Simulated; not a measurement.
## BeTe: strain and displacement

```xyz
2
Lattice="0.0000 2.8315 2.8315 2.8315 0.0000 2.8315 2.8315 2.8315 0.0000" Properties=species:S:1:pos:R:3 pbc="T T T"
Be    0.0000    0.0000    0.0000
Te    1.4157    1.4157    1.4157
```

Atoms are numbered in the order listed.

The cell is the one relaxed in the Materials Project (mp-252), not relaxed further here; entries there can be hypothetical.

No spin–orbit coupling, which matters for the heavy atoms here.

Computed with an electronic-structure code, DFT, r2SCAN, all-electron PAW with datasets made for the crystal, scalar-relativistic.

The runs use a Γ-centred 8×8×8 k mesh, Fermi–Dirac smearing of 0.02 eV, cutoff 240 eV (chosen by the program for this cell), no spin polarisation.

The unchanged cell is at -0.16 GPa, so energy changes include a term −P ΔV where the volume moves.

x, y and z are the Cartesian axes of the cell as listed; fractional coordinates follow a strain, and an engineering shear is twice the off-diagonal strain component.

Vzz stands for the principal value of largest size of the field-gradient tensor, whatever its axis.

Spin–orbit coupling is left out, which moves gradients at and beside heavy atoms by some per cent and at worst by a factor of two.

(1) One change gave: energy change +11 meV/atom; stress change (xx, yy, zz, yz, xz, xy) 0.22, 0.22, 0.22, -1.71, -1.71, -1.71 GPa, compression positive; change of the force on Te2 (-0.090, -0.090, -0.090) eV/Å; Vzz in 10²¹ V/m²: Be1 0 → 0.12 (η = 0.00), Te2 0 → 3.57 (η = 0.00); gap on the k mesh 2.38 → 2.27 eV. Which change was it?
A. atom 1 (Be) moved by (0.0000, 0.0000, 0.0300) Å
B. equal xy, yz and zx engineering shear strains of +3 %
C. x and y strained by +3 %, z held

Results:

(1) B. For x and y strained by +3 %, z held: energy change +18 meV/atom; stress change (xx, yy, zz, yz, xz, xy) -3.65, -3.65, -1.97, 0.00, 0.00, 0.00 GPa, compression positive; Vzz in 10²¹ V/m²: Be1 0 → 0.03 (η = 0.00), Te2 0 → -1.66 (η = 0.00); gap on the k mesh 2.38 → 2.29 eV. For atom 1 (Be) moved by (0.0000, 0.0000, 0.0300) Å: energy change +1 meV/atom; stress change (xx, yy, zz, yz, xz, xy) 0.03, 0.03, 0.01, 0.00, 0.00, 0.42 GPa, compression positive; change of the force on Be1 (0.000, 0.000, -0.191) eV/Å; Vzz in 10²¹ V/m²: Be1 0 → -0.04 (η = 0.95), Te2 0 → -0.38 (η = 0.98); gap on the k mesh 2.38 → 2.29 eV.

Timing: 4 timed runs behind this (inputs of 2 atoms) took 18 to 38 s of wall time each, on one thread (processor not recorded). Launch command of the longest: `dft run input.yaml --threads 1 --pin off --max-ram 2048MiB --backend cpu --events-out ev --progress --plain --runs-dir out`. The program was a development build.
